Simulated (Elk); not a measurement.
# TiAs (P6_3/mmc) in Elk: bands dos with TB-mBJ

Aim: the bands dos of TiAs with TB-mBJ.

Everything below comes from runs of Elk 11.2.3 (patched build). Logs are shortened: lines on timing, memory, paths and dates and some standing lists are left out, and cuts for length are marked.

## Step 1: Starting point

The structure is hexagonal, space group P6_3/mmc (No. 194). The conventional cell has a = 3.650 Å, b = 3.650 Å, c = 12.300 Å, α = 90.00°, β = 90.00°, γ = 120.00°. As (site symmetry -6m2) is surrounded by 6 Ti at 2.61 Å. Around As (site symmetry -3m) lie 6 Ti at 2.61 Å. Ti (site symmetry 3m) has 6 As at 2.61 Å as nearest neighbours.

## Step 2: Bands dos, TB-mBJ

Contents of elk.in:

```
tasks
  0
  21
  10

xctype
  100 208 12

rgkmax
  8.0

gmaxvr
  14.0

lmaxapw
  10

lmaxo
  10

nrmtscf
  1.5

nempty
  8

epsengy
  1e-05

maxscl
  120

stype
  3

swidth
  0.001837466

mixtype
  1

beta0
  0.15

metagga
  .true.

wplot
  200 100 1
  -0.6 0.5

plot1d
  8 80
  0.0 0.0 0.0
  0.5 0.0 0.0
  0.3333333333 0.3333333333 0.0
  0.0 0.0 0.0
  0.0 0.0 0.5
  0.5 0.0 0.5
  0.3333333333 0.3333333333 0.5
  0.0 0.0 0.5

sppath
  './'

avec
  6.89750035488 0.00000000000 0.00000000000
  -3.44875017744 5.97341052992 0.00000000000
  0.00000000000 0.00000000000 23.24363133290

atoms
  2
  'As.in'
  4
  0.6666666667 0.3333333333 0.2500000000   0.000 0.000 0.000
  0.3333333333 0.6666666667 0.7500000000   0.000 0.000 0.000
  0.0000000000 0.0000000000 0.5000000000   0.000 0.000 0.000
  0.0000000000 0.0000000000 0.0000000000   0.000 0.000 0.000
  'Ti.in'
  4
  0.6666666667 0.3333333333 0.8750000000   0.000 0.000 0.000
  0.3333333333 0.6666666667 0.3750000000   0.000 0.000 0.000
  0.6666666667 0.3333333333 0.6250000000   0.000 0.000 0.000
  0.3333333333 0.6666666667 0.1250000000   0.000 0.000 0.000

ngridk
  8 8 3
```

Contents of As.in:

```
 'As'                                       : spsymb
 'arsenic'                                  : spname
  -33.0000                                  : spzn
   136573.7220                              : spmass
  0.348155E-06    2.3600    44.7786    500    : rminsp, rmt, rmaxsp, nrmt
  12                                        : nstsp
   1   0   1   2.00000  T                   : nsp, lsp, ksp, occsp, spcore
   2   0   1   2.00000  T
   2   1   1   2.00000  T
   2   1   2   4.00000  T
   3   0   1   2.00000  T
   3   1   1   2.00000  T
   3   1   2   4.00000  T
   3   2   2   4.00000  F
   3   2   3   6.00000  F
   4   0   1   2.00000  F
   4   1   1   1.00000  F
   4   1   2   2.00000  F
   1                                        : apword
    0.1500   0  F                           : apwe0, apwdm, apwve
   0                                        : nlx
   5                                        : nlorb
   0   2                                    : lorbl, lorbord
    0.1500   0  F                           : lorbe0, lorbdm, lorbve
    0.1500   1  F
   1   2                                    : lorbl, lorbord
    0.1500   0  F                           : lorbe0, lorbdm, lorbve
    0.1500   1  F
   2   2                                    : lorbl, lorbord
    0.1500   0  F                           : lorbe0, lorbdm, lorbve
    0.1500   1  F
   2   2                                    : lorbl, lorbord
    0.1500   0  F                           : lorbe0, lorbdm, lorbve
   -1.4917   0  T
   0   2                                    : lorbl, lorbord
    0.1500   0  F                           : lorbe0, lorbdm, lorbve
   -0.5401   0  T
```

Contents of Ti.in:

```
 'Ti'                                       : spsymb
 'titanium'                                 : spname
  -22.0000                                  : spzn
   87256.20317                              : spmass
  0.426401E-06    2.3600    49.1981    500    : rminsp, rmt, rmaxsp, nrmt
   9                                        : nstsp
   1   0   1   2.00000  T                   : nsp, lsp, ksp, occsp, spcore
   2   0   1   2.00000  T
   2   1   1   2.00000  T
   2   1   2   4.00000  T
   3   0   1   2.00000  F
   3   1   1   2.00000  F
   3   1   2   4.00000  F
   3   2   2   2.00000  F
   4   0   1   2.00000  F
   1                                        : apword
    0.1500   0  F                           : apwe0, apwdm, apwve
   0                                        : nlx
   5                                        : nlorb
   0   2                                    : lorbl, lorbord
    0.1500   0  F                           : lorbe0, lorbdm, lorbve
    0.1500   1  F
   1   2                                    : lorbl, lorbord
    0.1500   0  F                           : lorbe0, lorbdm, lorbve
    0.1500   1  F
   2   2                                    : lorbl, lorbord
    0.1500   0  F                           : lorbe0, lorbdm, lorbve
    0.1500   1  F
   0   2                                    : lorbl, lorbord
    0.1500   0  F                           : lorbe0, lorbdm, lorbve
   -2.2872   0  T
   1   2                                    : lorbl, lorbord
    0.1500   0  F                           : lorbe0, lorbdm, lorbve
   -1.4164   0  T
```

Potentials or basis: APW+lo.

Command:

```sh
$ OMP_NUM_THREADS=8 elk
```

INFO.OUT:

```text
┌─────────────────────────┐
│ Elk code version 11.2.3 │
└─────────────────────────┘

All units are atomic (Hartree, Bohr, etc.)

┌─────────────────────────────────────────────────┐
│ Ground-state run starting from atomic densities │
└─────────────────────────────────────────────────┘

Lattice vectors :
   6.897500355       0.000000000       0.000000000
  -3.448750177       5.973410530       0.000000000
   0.000000000       0.000000000       23.24363133

Reciprocal lattice vectors :
  0.9109365689      0.5259294733      -0.000000000
   0.000000000       1.051858947       0.000000000
   0.000000000      -0.000000000      0.2703185753

Unit cell volume      :    957.6748298
Brillouin zone volume :   0.2590129820

Muffin-tin inner radius fraction :   0.1000000000E-01

Nuclei treated as point charges

Species : 1 (As)
 parameters loaded from : As.in
 name : arsenic
 nuclear charge    :   -33.00000000
 electronic charge :    33.00000000
 atomic mass :    136573.7220
 muffin-tin radius :    2.360000000
 number of radial points in muffin-tin :   1497
 inner part over the whole radius :   0.9950607141E-02
 number on inner part of muffin-tin    :    985
 approximate nuclear radius :   0.7712558785E-04
 number of mesh points to nuclear radius :    350
 atomic positions (lattice), magnetic fields (Cartesian) :
  1 :   0.16666667  0.33333333  0.25000000    0.00000000  0.00000000  0.00000000
  2 :  -0.16666667 -0.33333333 -0.25000000    0.00000000  0.00000000  0.00000000
  3 :   0.50000000  0.00000000  0.50000000    0.00000000  0.00000000  0.00000000
  4 :   0.50000000  0.00000000  0.00000000    0.00000000  0.00000000  0.00000000

Species : 2 (Ti)
 parameters loaded from : Ti.in
 name : titanium
 nuclear charge    :   -22.00000000
 electronic charge :    22.00000000
 atomic mass :    87256.20317
 muffin-tin radius :    2.360000000
 number of radial points in muffin-tin :   1497
 inner part over the whole radius :   0.9950607141E-02
 number on inner part of muffin-tin    :    985
 approximate nuclear radius :   0.6805665174E-04
 number of mesh points to nuclear radius :    336
 atomic positions (lattice), magnetic fields (Cartesian) :
  1 :   0.16666667  0.33333333 -0.12500000    0.00000000  0.00000000  0.00000000
  2 :  -0.16666667 -0.33333333  0.37500000    0.00000000  0.00000000  0.00000000
  3 :   0.16666667  0.33333333 -0.37500000    0.00000000  0.00000000  0.00000000
  4 :  -0.16666667 -0.33333333  0.12500000    0.00000000  0.00000000  0.00000000

Total number of atoms per unit cell :    8
Total muffin-tin volume :    440.4682463
 ratio of muffin-tin to unit cell volume :   0.4599350767

Spin treatment :
 spin-unpolarised

Number of Bravais lattice symmetries :   24
Number of crystal symmetries         :   24
Crystal has inversion symmetry
Real symmetric eigensolver will be used

k-point grid :      8     8     3
k-point offset :    0.000000000       0.000000000       0.000000000
k-point set is reduced with full crystal symmetry group
Total number of k-points :       20

Muffin-tin radius times maximum |G+k| :    8.000000000
 using average radius
Maximum |G+k| for APW functions       :    3.389830508
Maximum (1/2)|G+k|²                   :    5.745475438
Maximum |G| for potential and density :    16.00000000
Constant for pseudocharge density :    9
 order of it for each species :   16  16
 order of it for pair densities of each species (exact exchange by exxq0 0: 20) :   13  13
Radial integration step length :    1

G-vector grid sizes :     36    36   120
Number of G-vectors :    66437

Maximum angular momentum used for
 APW functions            :   10
 outer part of muffin-tin :   10
 inner part of muffin-tin :    2

Total nuclear charge    :   -220.0000000
Total core charge       :    112.0000000
Total valence charge    :    108.0000000
Total excess charge     :    0.000000000
Total electronic charge :    220.0000000

Effective Wigner radius, rₛ :    1.012905496

Number of empty states         :     64
Total number of valence states :    119
Total number of core states    :    112

Third-order local-orbitals added for an l without core states : T
Total number of local-orbitals :    152

Using Libxc version 7.0.0
Exchange-correlation functional :    100   208    12
 mgga_x_tb09; lda_c_pw
 gradient requirement :    6
 meta-GGA
 potential-only functional

Smearing type :    3
 Fermi-Dirac
Smearing width :   0.1837466000E-02
Effective electronic temperature (K) :    580.2258717

Mixing type :    1
 Adaptive linear mixing

Kohn-Sham potential initialised from atomic data

┌──────────────────────────────┐
│ Self-consistent loop started │
└──────────────────────────────┘

┌─────────────────┐
│ Loop number : 1 │
└─────────────────┘

Energies :
 Fermi                       :    -0.54335388253457
 sum of occupied eigenvalues :     -7764.3841515765
 electron kinetic            :      13005.016763943
 core electron kinetic       :      11774.470208190
 Coulomb                     :     -25198.519831713
 Coulomb potential           :     -19308.914797464
 nuclear-nuclear             :     -1782.0845516271
 electron-nuclear            :     -27568.304526615
 Madelung                    :     -15544.062432980
 xc potential                :     -1460.4861180557
 exchange                    :      0.0000000000000
 correlation                 :      0.0000000000000
 electron entropic           :    -0.18253631681827E-01
 total energy                :     -12193.521321401
[... 13 lines left out ...]
 muffin-tins (core leakage)
  species : 1 (As)
   atom 1                    :    29.91435788     (  0.4292987705E-04)
   atom 2                    :    29.91435788     (  0.4292987705E-04)
   atom 3                    :    29.91059966     (  0.4292765963E-04)
   atom 4                    :    29.91059966     (  0.4292765963E-04)
  species : 2 (Ti)
   atom 1                    :    24.49611347     ( -0.2390667220E-07)
   atom 2                    :    24.49611347     ( -0.2390667220E-07)
   atom 3                    :    24.49611347     ( -0.2390667220E-07)
   atom 4                    :    24.49611347     ( -0.2390667220E-07)
 total in muffin-tins        :    217.6343690
 total calculated charge     :    219.9998361
 total charge                :    220.0000000
 error                       :   0.1638515127E-03

Tran-Blaha '09 constant c :    1.542929277

┌─────────────────┐
│ Loop number : 2 │
└─────────────────┘

Energies :
 Fermi                       :     0.17733430572106
 sum of occupied eigenvalues :     -7465.2711264969
 electron kinetic            :      12750.058668776
 core electron kinetic       :      11729.813061777
 Coulomb                     :     -24879.665847215
 Coulomb potential           :     -19314.033510774
 nuclear-nuclear             :     -1782.0845516271
 electron-nuclear            :     -26921.710751486
 Madelung                    :     -15222.649091827
 xc potential                :     -901.29628449865
 exchange                    :      0.0000000000000
 correlation                 :      0.0000000000000
 electron entropic           :    -0.10382320162109E-02
 total energy                :     -12129.608216671
[... 13 lines left out ...]
 muffin-tins (core leakage)
  species : 1 (As)
   atom 1                    :    33.89728508     (  0.8569267435E-04)
   atom 2                    :    33.89728508     (  0.8569267435E-04)
   atom 3                    :    33.93045652     (  0.8569763834E-04)
   atom 4                    :    33.93045652     (  0.8569763834E-04)
  species : 2 (Ti)
   atom 1                    :    18.60416302     ( -0.2347996109E-07)
   atom 2                    :    18.60416302     ( -0.2347996109E-07)
   atom 3                    :    18.60416302     ( -0.2347996109E-07)
   atom 4                    :    18.60416302     ( -0.2347996109E-07)
 total in muffin-tins        :    210.0721353
 total calculated charge     :    219.9996649
 total charge                :    220.0000000
 error                       :   0.3350598027E-03

Tran-Blaha '09 constant c :    1.272401839

RMS change in Kohn-Sham potential (target) :    144.4783154     (   1000000.000    )
Absolute change in total energy (target)   :    63.91310473     (  0.1000000000E-05)

[... 26 loops left out; their totals and residuals stand in TOTENERGY.OUT and RMSDVS.OUT ...]

┌──────────────────┐
│ Loop number : 29 │
└──────────────────┘

Energies :
 Fermi                       :     0.31366280057877
 sum of occupied eigenvalues :     -7226.9509702646
 electron kinetic            :      12707.271507017
 core electron kinetic       :      11713.645972166
 Coulomb                     :     -24662.155869140
 Coulomb potential           :     -19250.279973499
 nuclear-nuclear             :     -1782.0845516271
 electron-nuclear            :     -26554.560951047
 Madelung                    :     -15037.015882391
 xc potential                :     -683.94250378279
 exchange                    :      0.0000000000000
 correlation                 :      0.0000000000000
 electron entropic           :    -0.20186480957040E-02
 total energy                :     -11954.886380771
[... 13 lines left out ...]
 muffin-tins (core leakage)
  species : 1 (As)
   atom 1                    :    31.58369371     (  0.1692659370E-03)
   atom 2                    :    31.58369371     (  0.1692659370E-03)
   atom 3                    :    31.59480575     (  0.1695635982E-03)
   atom 4                    :    31.59480575     (  0.1695635982E-03)
  species : 2 (Ti)
   atom 1                    :    20.26774867     ( -0.2325762161E-07)
   atom 2                    :    20.26774867     ( -0.2325762161E-07)
   atom 3                    :    20.26774867     ( -0.2325762161E-07)
   atom 4                    :    20.26774867     ( -0.2325762161E-07)
 total in muffin-tins        :    207.4279936
 total calculated charge     :    219.9993254
 total charge                :    220.0000000
 error                       :   0.6746177275E-03

Tran-Blaha '09 constant c :    1.171987479

RMS change in Kohn-Sham potential (target) :   0.2667526453E-03 (   1000000.000    )
Absolute change in total energy (target)   :   0.5482070264E-07 (  0.1000000000E-05)

Convergence targets achieved

┌──────────────────┐
│ Loop number : 30 │
└──────────────────┘

Energies :
 Fermi                       :     0.31366279759578
 sum of occupied eigenvalues :     -7226.9509698197
 electron kinetic            :      12707.271501688
 core electron kinetic       :      11713.645968771
 Coulomb                     :     -24662.155867304
 Coulomb potential           :     -19250.279972363
 nuclear-nuclear             :     -1782.0845516271
 electron-nuclear            :     -26554.560947575
 Madelung                    :     -15037.015881123
 xc potential                :     -683.94249914426
 exchange                    :      0.0000000000000
 correlation                 :      0.0000000000000
 electron entropic           :    -0.20186481016661E-02
 total energy                :     -11954.886384265
[... 13 lines left out ...]
 muffin-tins (core leakage)
  species : 1 (As)
   atom 1                    :    31.58369392     (  0.1692659375E-03)
   atom 2                    :    31.58369392     (  0.1692659375E-03)
   atom 3                    :    31.59480549     (  0.1695635999E-03)
   atom 4                    :    31.59480549     (  0.1695635999E-03)
  species : 2 (Ti)
   atom 1                    :    20.26774871     ( -0.2325652559E-07)
   atom 2                    :    20.26774871     ( -0.2325652559E-07)
   atom 3                    :    20.26774871     ( -0.2325652559E-07)
   atom 4                    :    20.26774871     ( -0.2325652559E-07)
 total in muffin-tins        :    207.4279937
 total calculated charge     :    219.9993254
 total charge                :    220.0000000
 error                       :   0.6746177349E-03

Tran-Blaha '09 constant c :    1.171987479

┌──────────────────────────────┐
│ Self-consistent loop stopped │
└──────────────────────────────┘

Warning : core states of species 1 leak from the muffin-tin :   0.1695635999E-03

Wrote STATE.OUT
```

Run time: 27 min. Hardware: 8 threads of Intel Xeon at 2.50GHz (Skylake/Cascade Lake), shared host; peak memory 4.8 GiB.

Results:

| Quantity | Value |
| --- | --- |
| Band gap along the path | none (metal or under the smearing width) |
| Density of states at the Fermi level | 6.87 states/eV per cell |

Levels at the corners of the path, in eV from the Fermi level:
| point | band 50 | band 51 | band 52 | band 53 | band 54 | band 55 | band 56 | band 57 | band 58 | band 59 |
| --- | --- | --- | --- | --- | --- | --- | --- | --- | --- | --- |
| Γ | -1.00 | -0.30 | -0.30 | -0.22 | -0.22 | 0.26 | 0.26 | 0.28 | 0.40 | 0.40 |
| M | -2.53 | -2.51 | -1.56 | -1.53 | -0.53 | -0.17 | 0.46 | 0.89 | 1.02 | 1.10 |
| K | -3.10 | -3.07 | -3.07 | 0.16 | 0.51 | 0.51 | 0.63 | 0.73 | 0.84 | 0.84 |
| Γ | -1.00 | -0.30 | -0.30 | -0.22 | -0.22 | 0.26 | 0.26 | 0.28 | 0.40 | 0.40 |
| A | -1.20 | -1.20 | -1.20 | -0.08 | -0.08 | -0.08 | -0.08 | 0.32 | 0.32 | 0.79 |
| L | -2.81 | -1.92 | -1.92 | -1.17 | -1.17 | 0.46 | 0.46 | 0.93 | 0.93 | 1.05 |
| H | -3.24 | -2.91 | -2.91 | 0.32 | 0.32 | 0.59 | 0.59 | 0.68 | 0.68 | 1.11 |
| A | -1.20 | -1.20 | -1.20 | -0.08 | -0.08 | -0.08 | -0.08 | 0.32 | 0.32 | 0.79 |

States per cell in windows of 1 eV (zero at the Fermi level; states under -8 eV left out):
```tsv
from (eV)	total	Ti5_d	Ti6_d	Ti7_d	Ti8_d	As3_p	As4_p
-8.0	0.00	0.00	0.00	0.00	0.00	0.00	0.00
-7.0	0.02	0.00	0.00	0.00	0.00	0.00	0.00
-6.0	2.49	0.05	0.05	0.05	0.05	0.24	0.24
-5.0	4.84	0.13	0.13	0.13	0.13	0.42	0.42
-4.0	7.34	0.43	0.43	0.43	0.43	0.67	0.67
-3.0	7.52	0.52	0.52	0.52	0.52	0.62	0.62
-2.0	1.95	0.18	0.18	0.18	0.18	0.13	0.13
-1.0	4.39	0.71	0.71	0.71	0.71	0.05	0.05
0.0	8.85	1.71	1.71	1.71	1.71	0.08	0.08
1.0	14.08	2.70	2.70	2.70	2.70	0.27	0.27
2.0	6.57	1.05	1.05	1.05	1.05	0.15	0.15
3.0	4.12	0.56	0.56	0.56	0.56	0.19	0.19
4.0	2.00	0.25	0.25	0.25	0.25	0.10	0.10
5.0	2.22	0.06	0.06	0.06	0.06	0.03	0.03
6.0	3.33	0.10	0.10	0.10	0.10	0.07	0.07
7.0	4.96	0.19	0.19	0.19	0.19	0.10	0.10
```

Caveat: this is a model potential without an energy functional, so only levels have meaning; some core charge leaks from the spheres.
